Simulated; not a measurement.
# NiO2: a single-point run

The task is a single-point run on NiO2. The structure is shown as the input types it.

Computed with an electronic-structure code (Kohn-Sham DFT, with the functional, basis and potentials that each input names, unless a step's input says otherwise).

**1. The structure to begin with**

Symmetry: C2/m, No. 12, monoclinic system. Conventional cell: a = 4.875 Å, b = 2.814 Å, c = 4.802 Å, α = 90.00°, β = 109.55°, γ = 90.00°. Ni (site symmetry 2/m) has 6 O at 1.92 to 1.95 Å in its first shell of neighbours. O (site symmetry m) is surrounded by 3 Ni at 1.92 to 1.95 Å.

Cell or atoms stand a little off a more symmetric structure (R-3m at a tolerance of 0.3 Å), so results at this geometry aren't those of that ideal crystal.

As a file:

```
Ni O
1.0
     2.43770   -1.40705    0.00000
     2.43770    1.40705    0.00000
    -1.60732    0.00000    4.52531
Ni O
1 2
Direct
  0.00000 0.00000 0.00000
  0.73800 0.73800 0.23100
  0.26200 0.26200 0.76900
```

**2. Input and run**

The input, input.yaml:

```yaml
crystal:
  lattice:
    - [2.4377, -1.40705, 0.0]
    - [2.4377, 1.40705, 0.0]
    - [-1.6073222799, 0.0, 4.5253057372]
  atoms:
    - { symbol: Ni, position: [0.0, 0.0, 0.0], spin: 0.05 }
    - { symbol: O, position: [0.738, 0.738, 0.231] }
    - { symbol: O, position: [0.262, 0.262, 0.769] }
magnetization:
  spin_polarized: true
  spin_orbit: true
kpoints:
  mp_grid: { grid: [12, 12, 7] }
scf:
  occupations: { method: fermi_dirac, width: 0.05 }
  convergence: { dr2_threshold: 1.0e-10 }
  lower_state_search: "off"
  max_iter: 75
hamiltonian:
  xc: pbesol
  pseudopotentials: { kind: nc }
output:
  forces: true
  stress: true
  eigenvalues: true
```

Run with:

```console
dft run input.yaml --threads 2 --pin off --max-ram 6144MiB --backend cpu --events-out ev --progress --plain --runs-dir out
```

Standard output:

```text
Error: 2 input errors — fix all and re-run
  1. inconsistent input (magnetization.spin_orbit, magnetization.noncollinear): true requires noncollinear: true — spin–orbit coupling acts on 2-spinor wavefunctions; set both flags
  2. inconsistent input (magnetization.spin_orbit, hamiltonian.pseudopotentials.kind): true requires a fully-relativistic hamiltonian.pseudopotentials.kind (nc_fr or paw_fr), or kind: all_electron without datasets and paw, which then solves Dirac's equation on LAPW. paw_fr resolves this project's PAW files (source: dft) by j as it reads them
```

Run time: 0.03 s. Hardware: 2 threads of Arm Neoverse V2, shared host; peak memory 0.03 GiB.

**3. Reading the log**

Nothing was computed: the input was turned down at the start. Its message: «2 input errors — fix all and re-run 1. inconsistent input (magnetization.spin_orbit, magnetization.noncollinear): true requires noncollinear: true — spin–orbit coupling acts on 2-spinor wavefunctions; set both flags»

The suspect setting: magnetization.spin_orbit is true. Spin-orbit coupling needs two-component spinors and fully relativistic potentials, and the input doesn't provide both.

What to do: delete magnetization.spin_orbit (the default then holds).

**4. Again, with the input mended**

Besides the cure, the input differs in starting moments or positions, scf.convergence, scf.max_iter, hamiltonian.pseudopotentials, output requests.

The input, input.yaml:

```yaml
crystal:
  lattice:
    - [2.4377, -1.40705, 0.0]
    - [2.4377, 1.40705, 0.0]
    - [-1.6073222799, 0.0, 4.5253057372]
  atoms:
    - { symbol: Ni, position: [0.0, 0.0, 0.0], spin: 1.5 }
    - { symbol: O, position: [0.738, 0.738, 0.231] }
    - { symbol: O, position: [0.262, 0.262, 0.769] }
magnetization:
  spin_polarized: true
kpoints:
  mp_grid: { grid: [12, 12, 7] }
scf:
  occupations: { method: fermi_dirac, width: 0.05 }
  lower_state_search: "off"
hamiltonian:
  xc: pbesol
  pseudopotentials: { kind: paw }
output:
  forces: true
  stress: true
  eigenvalues: true
  populations: true
  dos: { projected: true, de: 0.1, e_range: [-8, 5] }
  write_density: true
  write_potential: true
  elf: true
  volumetric_format: npy
```

Run with:

```console
dft run input.yaml --threads 2 --pin off --max-ram 6144MiB --backend cpu --events-out ev --progress --plain --runs-dir out
```

From the output:

```text
[...]
Basis set: ecut = 420 eV, 613 PW (Γ), exchange–correlation on 40×40×72 points (8 copies of the dense FFT grid, shifted against one another)
[...]
Magnetic group: BNS 12.58 (UNI 65), of the structure as read, at distance tolerance 3.1e-5 Å
k-points: 277 of 1008
[...]
SCF iter   1: F=—  HF=-6928.885979 eV  |F-HF|=—  |Δ(HF+E_count)|=         —  Δρ=3.05e-1 (↑1.14e-1 ↓3.05e-1)  dr2=4.51e1  dr2_m=3.44e0  M=0.137 μB ∫|m|=0.195 μB  β_m=0.30  ethr=3.10e-3  ⟨swp⟩=5.6  Hψ=47130  notcnv=0
preconditioner: auto → none  [metal: Δε(μ)=0.004 eV  Ē_g=14.756 eV  σ=0.050 eV  W_gap=0.02  n_scr=8 (ndim 8)  ℏωp=31.3 eV  f_vac=0.065  D(μ)=1.50/eV (n_scr^D=16)  sad-step TF]
SCF iter   2: F=—  HF=-6924.357492 eV  |F-HF|=—  |Δ(HF+E_count)|=    4.53e0  Δρ=1.61e-1 (↑1.61e-1 ↓6.74e-2)  dr2=4.72e0  dr2_m=1.60e0  M=0.002 μB ∫|m|=0.368 μB  β_m=0.30  ethr=3.10e-3  ⟨swp⟩=3.5  Hψ=31115  notcnv=0
[...]
SCF iter  16: F=-6923.543316 eV  HF=-6923.543316 eV  |F-HF|=2.46e-11  |Δ(HF+E_count)|=  2.28e-10  Δρ=6.45e-7 (↑2.71e-7 ↓6.45e-7)  dr2=5.13e-11  dr2_m=4.51e-11  M=-0.000 μB ∫|m|=0.000 μB  β_m=0.81  ethr=8.33e-12  ⟨swp⟩=4.9  Hψ=59860  notcnv=0
SCF iter  17: F=-6923.543316 eV  HF=-6923.543316 eV  |F-HF|=7.28e-12  |Δ(HF+E_count)|=  1.18e-11  Δρ=2.60e-7 (↑2.60e-7 ↓1.02e-7)  dr2=1.09e-11  dr2_m=6.31e-12  M=-0.000 μB ∫|m|=0.000 μB  ethr=1.00e-12  ⟨swp⟩=4.3  Hψ=53525  notcnv=0
[...]
SCF converged after 17 iterations
Magnetization: -0.0000 μB (15.0000 up, 15.0000 down)
[...]
Free energy (F): -6923.543316 eV
[...]
E sigma→0 (E₀):  -6923.543304 eV
[...]
Fermi energy:    7.672726 eV
[...]
  P = ⅓ Tr σ = -17.3674 GPa (-173.674 kbar)
[...]
```

Wall time 20 s (2 threads of Arm Neoverse V2, shared host); peak memory 0.5 GiB.

Axes a, b and c in the maps are those of this run's conventional cell (a, b, c = 4.875, 2.814, 4.802 Å).

Density in a lattice plane of the grid's cell (edges 4.88 and 4.80 Å, at 0.000 of the third edge), which holds Ni and O.

Ten even steps from '0' (0.01 e/Å³) to '9' (60.22 e/Å³):
```
631000000000000000000025
100000000000000000000012
000000000000000000000000
000000110000000000000000
000001110000000000000000
000000000000000000000000
000000000000000000000000
000000000000000000000000
000000000000000000000000
000000000000000000000000
000000000000000000000000
000000000000000000000000
000000000000000000000000
000000000000000000000000
000000000000000001110000
000000000000000001100000
000000000000000000000000
121000000000000000000000
652000000000000000000013
962000000000000000000026
```
Columns run along the first of these edges and rows up along the second, over one cell in 24 and 20 even steps from the bottom left corner. Atoms in the plane (fractional): Ni at (0.00, 0.00), O at (0.74, 0.23), O at (0.26, 0.77).

ELF in the same plane.

Ten even steps from '0' (0.00) to '9' (0.88):
```
653223566542111111113456
421257888864200000112345
212588777885200000111233
115897447885200000011122
137986568974100000000111
148998889863000000000000
158999999741000000000000
137899986410000000000000
014677642100000000000000
000122100000000000122100
000000000000000124677641
100000000000001468999873
100000000000014799999985
100000000000036898889984
111100000000147986568973
122111000000258874479851
233211100000258877788521
454321100000246888875212
665431111111124566532235
875321223221112232212357
```
Columns run along the first of these edges and rows up along the second, over one cell in 24 and 20 even steps from the bottom left corner. Atoms in the plane (fractional): Ni at (0.00, 0.00), O at (0.74, 0.23), O at (0.26, 0.77).

Both are smooth fields of the valence electrons: close to the nuclei they are not physical.

The highest ELF values outside the cores: 0.88 beside O, off the lines to its neighbours, 0.5 Å from O; 0.84 in the shell around O, 0.6 Å from O.

**5. Outcome**

| quantity | value |
| --- | --- |
| first try | refused |
| cause | spin-orbit request without its set-up |
| second try | converged, 17 SCF cycles |
| energy (zero set by the potentials) | -6923.5433 eV |
| pressure | -17.37 GPa |
| gap on the mesh | 0.71 eV |
| largest force | 2.117 eV/Å |

**Reading.** With the input mended the run converges in 17 SCF cycles. The largest force in the second run is 2.117 eV/Å, so the atoms are not at their relaxed places. The structure is not at rest: the sound run finds -17 GPa, so these are no properties of the relaxed crystal. 
